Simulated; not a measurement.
A 4-atom cell of SnS (Cmcm) from a materials database was put through the program (plane waves). Cell and atoms come from a relaxation with r2SCAN+rVV10.

The cell given to it:
```
Sn S
1.0
     2.03029   -5.78955    0.00000
     2.03029    5.78955    0.00000
     0.00000    0.00000    4.06461
Sn S
2 2
Direct
  0.87476 0.12524 0.75000
  0.12524 0.87476 0.25000
  0.65244 0.34756 0.75000
  0.34756 0.65244 0.25000
```

Abridged output:
```
Functional definition: r2SCAN
Crystal: 4 atoms, lattice volume = 95.554 Å³
Basis set: ecut = 500 eV, 2461 PW (Γ)
Bands: 24, of which v1, the nominal top of the filled ones, is band 20 counted from 1 (19 counted from 0)
Symmetry: 8 space group operations
Space group: Cmcm (ITA 63)
k-points: 21 of 64
preconditioner: auto → Resta (q_TF=auto, 2.360 Å⁻¹)  ε∞=3.0  [insulator: Δε(μ)=0.519 eV  ℏωp=24.0 eV]
SCF 1 converged in 6 iterations: F = -13890.759774 eV  dr2 = 7.75e-8
SCF converged after 6 iterations
Free energy (F): -13890.759774 eV
Fermi energy:    8.422400 eV
--- G₀W₀: ω_p = 24.0249 eV, 64 q-points, 708 empty bands' worth ---
    ik  band        ε_KS         Σx   Σc(E_QP)       V_xc       Z   E_QP_lin       E_QP  E_QP is
     0    19      6.1601   -17.4967     2.2456   -14.9195  0.7647     5.8275     5.8284  root
     0    20      7.8045   -16.9436     1.2668   -15.2590  0.7773     7.3857     7.3867  root
     0    21     12.2938    -5.6155    -4.3022    -9.6572  0.8055    12.0337    12.0333  root
     0    22     12.8419    -8.1934    -4.6935   -12.8794  0.7840    12.8344    12.8344  root
     2    19      8.0123   -16.4231     0.7860   -15.2551  0.7827     7.6295     7.6302  root
     2    20      8.0123   -16.4231     0.7860   -15.2551  0.7827     7.6295     7.6302  root
     2    21      9.8209    -8.4448    -3.5786   -11.8593  0.8011     9.6569     9.6568  root
     2    22      9.8209    -8.4448    -3.5786   -11.8593  0.8011     9.6569     9.6568  root
     3    19      7.4271   -16.8486     1.1367   -15.3294  0.7781     7.0439     7.0447  root
     3    20      7.6634   -16.4599     1.1002   -14.9407  0.7801     7.2434     7.2444  root
     3    21     10.4002    -8.5099    -3.7406   -12.1201  0.7985    10.2699    10.2698  root
     3    22     11.5776    -8.3580    -4.1775   -12.5350  0.7951    11.5772    11.5772  root
     4    19      6.7434   -16.2965     1.3847   -14.5127  0.7783     6.3433     6.3443  root
     4    20      7.7892   -16.4258     0.9509   -15.0835  0.7818     7.3969     7.3977  root
     4    21     10.3437    -8.4463    -3.7997   -12.1757  0.8001    10.2733    10.2733  root
     4    22     11.1723    -9.2944    -3.9178   -13.1647  0.7935    11.1249    11.1249  root
     6    19      7.4604   -15.8745     1.0507   -14.4456  0.7812     7.0814     7.0822  root
     6    20      8.4224   -15.6860     0.2207   -15.0484  0.7899     8.0048     8.0055  root
     6    21     10.0850    -8.4533    -3.5381   -11.8795  0.7993     9.9733     9.9732  root
     6    22     10.1553    -8.4372    -3.6764   -12.1016  0.8011    10.1433    10.1433  root
     8    19      6.2611   -16.9324     1.8817   -14.6244  0.7730     5.8340     5.8349  root
     8    20      6.2611   -16.9324     1.8817   -14.6244  0.7730     5.8340     5.8349  root
     8    21     11.3064    -7.8023    -4.0262   -11.7262  0.7983    11.2041    11.2040  root
     8    22     11.3064    -7.8023    -4.0262   -11.7262  0.7983    11.2041    11.2040  root
     9    19      7.3343   -15.1775     0.9603   -13.8252  0.7829     6.9414     6.9423  root
     9    20      8.3435   -15.0590     0.1309   -14.5153  0.7913     7.9301     7.9307  root
     9    21     10.1155    -8.3522    -3.6751   -12.0117  0.8017    10.0999    10.0999  root
     9    22     10.1856    -9.0892    -3.5374   -12.4916  0.7987    10.0508    10.0506  root
    13    19      6.7675   -15.6333     1.1315   -14.0878  0.7823     6.3525     6.3534  root
    13    20      7.7048   -16.4294     1.0703   -14.9769  0.7805     7.3218     7.3226  root
    13    21     10.0678    -9.0092    -3.7155   -12.6235  0.8004     9.9666     9.9665  root
    13    22     11.0200    -8.9826    -3.9518   -12.8908  0.7950    10.9763    10.9763  root
    14    19      6.8540   -16.2334     1.2813   -14.5471  0.7801     6.4479     6.4490  root
    14    20      6.8540   -16.2334     1.2813   -14.5471  0.7801     6.4479     6.4490  root
    14    21     10.4038    -8.8929    -3.6672   -12.4636  0.7971    10.3074    10.3073  root
    14    22     10.4038    -8.8929    -3.6672   -12.4636  0.7971    10.3074    10.3073  root
  […]
```

The points are ik 0 = (0, 0, 0) (Γ), ik 2 = (0, 0, -1/2), ik 3 = (0, 1/4, 0), ik 4 = (0, 1/4, 1/4), ik 6 = (0, -1/2, 0), ik 8 = (0, -1/2, -1/2), ik 9 = (1/4, 1/4, 0), ik 13 = (1/4, -1/2, 1/4), ik 14 = (1/4, -1/2, -1/2), ik 18 = (-1/2, -1/2, 0), ik 19 = (-1/2, -1/2, 1/4); band 20 is the last filled one.

Problem. Which of these blocks stood in the input: relax, gw, phonons, dielectric, magnetization (spin_orbit)?

Solution. gw. The quasiparticle table needs the gw block.

Problem. Which k mesh was typed?

Solution. 4×4×4, Γ-centred.

Problem. How were the bands filled?

Solution. Fixed occupations.

It took 110 s on 1 × NVIDIA H100 80GB HBM3 with 4 threads of AMD EPYC 7R13 Processor (Zen 3) (shared host), load about 2.3 per core; peak host memory 5.3 GiB.

(Simulation; spin polarisation is off.)

For so narrow a gap this mesh doesn't settle the screening, and the bands and cutoff are finite.
